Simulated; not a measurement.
CsH: which shells make which states

```xyz
2
Lattice="0.0000 3.1880 3.1880 3.1880 0.0000 3.1880 3.1880 3.1880 0.0000" Properties=species:S:1:pos:R:3 pbc="T T T"
Cs    0.0000    0.0000    0.0000
H     3.1880    3.1880    3.1880
```

Atoms are numbered in the order listed.

The conventional cell has a = 6.376 Å, b = 6.376 Å, c = 6.376 Å, α = 90.00°, β = 90.00°, γ = 90.00°. Cs (atom 1) is surrounded by 6 H at 3.19 Å. H (atom 2) has 6 Cs at 3.19 Å as nearest neighbours.

The cell is COD entry 9008622, as deposited and not checked against the literature; nothing was relaxed.

Spin–orbit coupling is left out, though it moves levels of the heavy atoms by tenths of an eV or more.

Computed with DFT, PBEsol, all-electron LAPW, scalar-relativistic.

The runs use a Γ-centred 8×8×8 k mesh, Fermi–Dirac smearing of 0.03 eV, basis error target 0.5 meV/atom, no spin polarisation.

Weights are projections on a minimal set of Löwdin-orthogonalised atomic shells, summed over atoms of an element; the rest lies outside that basis, and weights on diffuse cation s shells are inflated where empty shells are missing from it. Energies are in eV from the valence-band top.

Points: W (0.500, 0.250, 0.750), Γ (0.000, 0.000, 0.000).

```json
{"state": "W, -8.39 eV (×2)", "character": "Cs 5p 100 %"}
{"state": "W, -8.20 eV", "character": "?"}
{"state": "W, -0.74 eV", "character": "?"}
{"state": "Γ, -7.88 eV (×3)", "character": "Cs 5p 100 %"}
{"state": "Γ, -1.78 eV", "character": "?"}
```

**Question.** Fill in "character" for the row "Γ, -1.78 eV".

**Answer.** Cs 6s 54 %, H 1s 36 %, Cs 5s 9 %.

**Question.** Fill in "character" for the row "W, -0.74 eV".

**Answer.** H 1s 91 %.

**Question.** Fill in "character" for the row "W, -8.20 eV".

**Answer.** Cs 5p 98 %.

Run time: the run behind this (2 atoms in its input) took 8 s of wall time on one thread of Arm Neoverse V2, with a peak memory of 0.23 GiB. The command was `dft run input.yaml --threads 1 --pin off --max-ram 3072MiB --backend cpu --events-out ev --progress --plain --runs-dir out`. The host was shared with other jobs. The program was a development build.
